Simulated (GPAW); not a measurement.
# BeCo (Pm-3m) in GPAW: convergence with convergence criteria

Aim: find how far convergence criteria must go before the results for BeCo settle, at PBE. This setting moves, with any that are tied to it; all else stays.

All numbers are computed with GPAW 26.7.0; they aren't measurements. Logs are shortened: lines on timing, memory, paths and dates and some standing lists are left out, and cuts for length are marked. The log counts tension as positive stress, the text compression.

## Step 1: The crystal as given

The structure is cubic, space group Pm-3m (No. 221). Conventional cell: a = 2.606 Å, b = 2.606 Å, c = 2.606 Å, α = 90.00°, β = 90.00°, γ = 90.00°. Co (site symmetry m-3m) is surrounded by 8 Be at 2.26 Å. Be (site symmetry m-3m) is surrounded by 8 Co at 2.26 Å.

## Step 2: With convergence criteria density=0.001 energy=0.01 eigenstates=0.0001

File run.py:

```python
from ase import Atoms
from ase.dft.bandgap import bandgap
from ase.io import write
from ase.units import GPa
from gpaw import GPAW, PW

atoms = Atoms(['Co', 'Be'],
              cell=[[2.606, 0.0, 0.0],
                    [0.0, 2.606, 0.0],
                    [0.0, 0.0, 2.606]],
              scaled_positions=[[0.5, 0.5, 0.5],
                                [0.0, 0.0, 0.0]],
              pbc=True)
atoms.set_initial_magnetic_moments([2.0, 0.0])

calc = GPAW(mode=PW(800),
            xc='PBE',
            kpts={'size': (10, 10, 10), 'gamma': True},
            occupations={'name': 'fermi-dirac', 'width': 0.05},
            nbands=15,
            convergence={'density': 0.001, 'energy': 0.01, 'eigenstates': 0.0001},
            maxiter=100,
            txt='gpaw.txt')
atoms.calc = calc
energy = atoms.get_potential_energy()
forces = atoms.get_forces()
stress = atoms.get_stress()
calc.write('gs.gpw')
write('result.traj', atoms)
print(f'Energy: {energy:.6f} eV')
print('Forces (eV/A):')
print(forces.round(4))
print('Stress (GPa):', (stress / GPa).round(3))
print('Moments:', calc.get_magnetic_moments().round(3))
print('Fermi level:', round(calc.get_fermi_level(), 4), 'eV')
print(f'Gap: {bandgap(calc)[0]:.4f} eV, direct: {bandgap(calc, direct=True)[0]:.4f} eV')
```

Potentials or basis: GPAW PAW data sets (gpaw-data 1.2.1), pw.

Run with:

```bash
OMP_NUM_THREADS=1 python run.py
```

gpaw.txt:

```text
__  _  _
 | _ |_)|_||  |
 |__||  | ||/\| - 26.7.0

Input parameters:
  mode=PW(ecut=800.0),
  convergence={'density': 0.001, 'energy': 0.01, 'eigenstates': 0.0001},
  kpts=MonkhorstPack(size=(10, 10, 10), gamma=True),
  maxiter=100,
  nbands=15,
  occupations=Occupations(name='fermi-dirac', width=0.05),
  xc=XC(name='PBE')

Diagonalizing LCAO Hamiltonian
Converting LCAO to pw mode
   .-----.
  /|     |
 * |     |
 | .-Co--.
 |/     /
 Be----*

Atoms  # Å, Bohr magnetons
|   | symbol |        x |        y |        z |    initial magnetic moments |
|---|--------|----------|----------|----------|-----------------------------|
| 0 |     Co | 1.303000 | 1.303000 | 1.303000 | ( 0.0000,  0.0000,  2.0000) |
| 1 |     Be | 0.000000 | 0.000000 | 0.000000 | ( 0.0000,  0.0000,  0.0000) |

Unit cell  # Å
| periodic |        x |        y |        z |  lengths |    angles |
|----------|----------|----------|----------|----------|-----------|
|      yes | 2.606000 | 0.000000 | 0.000000 | 2.606000 | 90.000000 |
|      yes | 0.000000 | 2.606000 | 0.000000 | 2.606000 | 90.000000 |
|      yes | 0.000000 | 0.000000 | 2.606000 | 2.606000 | 90.000000 |

Number of symmetries: 48
Symmetry operations  # r_c * U_cc + t_c -> r_c
|    | kind |            matrix            |
|----|------|------------------------------|
|  0 |  E   |  1, 0, 0,  0, 1, 0,  0, 0, 1 |
|  1 |  σ   |  1, 0, 0,  0, 1, 0,  0, 0,-1 |
|  2 |  σ   |  1, 0, 0,  0, 0, 1,  0, 1, 0 |
|  3 |  C4  |  1, 0, 0,  0, 0, 1,  0,-1, 0 |
|  4 |  C4  |  1, 0, 0,  0, 0,-1,  0, 1, 0 |
|  5 |  σ   |  1, 0, 0,  0, 0,-1,  0,-1, 0 |
|  6 |  σ   |  1, 0, 0,  0,-1, 0,  0, 0, 1 |
|  7 |  C2  |  1, 0, 0,  0,-1, 0,  0, 0,-1 |
|  8 |  σ   |  0, 1, 0,  1, 0, 0,  0, 0, 1 |
|  9 |  C2  |  0, 1, 0,  1, 0, 0,  0, 0,-1 |
[... 165 lines left out ...]
- Maximum integral of absolute [eigenst]ate change: 0.0001 eV^2 / valence electron
maximum number of iterations: 100

SCF iterations
|iter     | |      energy | eigst |  dens |  magmom |
|---------|-|-------------|-------|-------|---------|
|iter:   1| |  -12.335818 | +0.46 |       |  +2.0047|
|iter:   2| |  -12.314511 | -2.10 | -0.86 |  +1.9525|
|iter:   3| |  -12.497373 | -2.69 | -0.91 |  +1.2568|
|iter:   4| |  -12.562817 | -2.70 | -1.20 |  +0.5812|
|iter:   5| |  -12.572347c| -3.60 | -1.70 |  +0.4358|
|iter:   6| |  -12.573688c| -4.26c| -1.83 |  +0.4251|
|iter:   7| |  -12.575374c| -3.97 | -2.05 |  +0.4347|
|iter:   8| |  -12.575381c| -5.37c| -3.28c|  +0.4371|

Converged in 8 steps
Energy contributions relative to reference atoms: (reference = -38300.894879)

Energy contributions:
  Kinetic:          11.826159
  Coulomb:          -8.522944
  Zero:             -0.095827
  External:          0.000000
  Xc:              -15.775321
  Entropy:          -0.014895
  Spinorbit:         0.000000
  ----------------------------
  Free energy:     -12.582829
  Extrapolated:    -12.575381

dipole moment: (-2.749985, -2.749985, -2.749985)  # |e|*Ang

Total magnetic moment: (0.000000, 0.000000, 0.437139)

Local magnetic moments
|        x |        y |         z |
|----------|----------|-----------|
| 0.000000 | 0.000000 |  0.462437 |  # Co   0
| 0.000000 | 0.000000 | -0.010391 |  # Be   1

Fermi level: 9.224
Eigenvalues  # (at kpt = [0.000, 0.000, 0.000])
| band index |      eig [eV] | occ [0-1] |      eig [eV] | occ [0-1] |
|------------|---------------|-----------|---------------|-----------|
|          0 |        -0.367 |     1.000 |        -0.368 |     1.000 |
|          1 |         6.409 |     1.000 |         6.730 |     1.000 |
|          2 |         6.409 |     1.000 |         6.730 |     1.000 |
|          3 |         8.913 |     0.998 |         9.450 |     0.011 |
|          4 |         8.913 |     0.998 |         9.450 |     0.011 |
|          5 |         8.913 |     0.998 |         9.450 |     0.011 |
|          6 |        16.839 |     0.000 |        16.816 |     0.000 |
|          7 |        16.839 |     0.000 |        16.816 |     0.000 |
|          8 |        16.839 |     0.000 |        16.816 |     0.000 |
|          9 |        24.375 |     0.000 |        24.435 |     0.000 |
|         10 |        24.375 |     0.000 |        24.435 |     0.000 |
|         11 |        30.868 |     0.000 |        30.911 |     0.000 |
|        ... |               |           |               |           |
|         14 |        38.467 |     0.000 |        38.554 |     0.000 |

No gap
No difference between direct/indirect transitions

Forces  # eV/Ang
|       x |        y |       z |
|---------|----------|---------|
| 0.00000 | -0.00000 | 0.00000 |  # Co   0
| 0.00000 |  0.00000 | 0.00000 |  # Be   1

Stress tensor  # eV/Ang^3
|        x |        y |        z |
|----------|----------|----------|
| 0.007235 | 0.000000 | 0.000000 |
| 0.000000 | 0.007235 | 0.000000 |
| 0.000000 | 0.000000 | 0.007235 |

# Writing to gs.gpw (mode='')
```

Run time: 9.9 s. Hardware: 1 thread of AMD EPYC 9R45 (Zen 5), shared host; peak memory 0.17 GiB.

Results:

| Item | Value |
| --- | --- |
| Free energy | -12.5828 eV |
| Pressure | -1.2 GPa |
| Band gap on the k mesh | none (metal or under the smearing width) |
| Net moment | 0.44 μB per cell |
| Site moments | Co +0.46; Be -0.01 μB |

## Step 3: With convergence criteria default

Changes to run.py since step 2:

```diff
@@ -20,3 +20,2 @@
             nbands=15,
-            convergence={'density': 0.001, 'energy': 0.01, 'eigenstates': 0.0001},
             maxiter=100,
```

Potentials or basis: GPAW PAW data sets (gpaw-data 1.2.1), pw.

Run with:

```bash
OMP_NUM_THREADS=1 python run.py
```

Run time: 12 s. Hardware: 1 thread of AMD EPYC 9R45 (Zen 5), shared host; peak memory 0.17 GiB.

It converged, with:

- Free energy: -12.5828 eV
- Pressure: -1.1 GPa
- Band gap on the k mesh: none (metal or under the smearing width)
- Net moment: 0.44 μB per cell
- Site moments: Co +0.46; Be -0.01 μB

## Step 4: With convergence criteria density=1e-05 energy=1e-05

Changes to run.py since step 3:

```diff
@@ -20,2 +20,3 @@
             nbands=15,
+            convergence={'density': 1e-05, 'energy': 1e-05},
             maxiter=100,
```

Run with:

```bash
OMP_NUM_THREADS=1 python run.py
```

It took 13 s on 1 thread of AMD EPYC 9R45 (Zen 5), shared host; peak memory 0.17 GiB.

The run converged. Its results:

```yaml
Free_energy: -12.5828 eV
Pressure: -1.1 GPa
Band_gap_on_the_k_mesh: none (metal or under the smearing width)
Net_moment: 0.44 μB per cell
Site_moments: Co +0.46; Be -0.01 μB
```

## Step 5: With convergence criteria density=1e-05 forces=0.0001

Changes to run.py since step 4:

```diff
@@ -20,3 +20,3 @@
             nbands=15,
-            convergence={'density': 1e-05, 'energy': 1e-05},
+            convergence={'density': 1e-05, 'forces': 0.0001},
             maxiter=100,
```

Run with:

```bash
OMP_NUM_THREADS=1 python run.py
```

Wall time 14 s (1 thread of AMD EPYC 9R45 (Zen 5), shared host); peak memory 0.17 GiB.

It converged, with:

* Free energy: -12.5828 eV
* Pressure: -1.1 GPa
* Band gap on the k mesh: none (metal or under the smearing width)
* Net moment: 0.44 μB per cell
* Site moments: Co +0.46; Be -0.01 μB

## Step 6: With convergence criteria density=1e-06 energy=1e-06 eigenstates=1e-10

Changes to run.py since step 5:

```diff
@@ -20,3 +20,3 @@
             nbands=15,
-            convergence={'density': 1e-05, 'forces': 0.0001},
+            convergence={'density': 1e-06, 'energy': 1e-06, 'eigenstates': 1e-10},
             maxiter=100,
```

Potentials or basis: GPAW PAW data sets (gpaw-data 1.2.1), pw.

Run with:

```bash
OMP_NUM_THREADS=1 python run.py
```

Run time: 15 s. Hardware: 1 thread of AMD EPYC 9R45 (Zen 5), shared host; peak memory 0.17 GiB.

It converged, with:

* Free energy: -12.5828 eV
* Pressure: -1.1 GPa
* Band gap on the k mesh: none (metal or under the smearing width)
* Net moment: 0.44 μB per cell
* Site moments: Co +0.46; Be -0.01 μB

## Step 7: Summary

| convergence criteria | energy less the tightest run, at zero smearing (meV/atom) | SCF cycles | CPU time (s) | peak memory (GiB) |
| --- | --- | --- | --- | --- |
| density=0.001 energy=0.01 eigenstates=0.0001 | 0.00 | 8 | 9.9 | 0.17 |
| default | 0.00 | 10 | 12 | 0.17 |
| density=1e-05 energy=1e-05 | 0.00 | 12 | 13 | 0.17 |
| density=1e-05 forces=0.0001 | 0.00 | 13 | 14 | 0.17 |
| density=1e-06 energy=1e-06 eigenstates=1e-10 | 0.00 | 14 | 15 | 0.17 |

Against the tightest run, the energy stays within 1 meV/atom from density=0.001 energy=0.01 eigenstates=0.0001 on. The tightest run that finished is the yardstick and may itself not be fully converged.
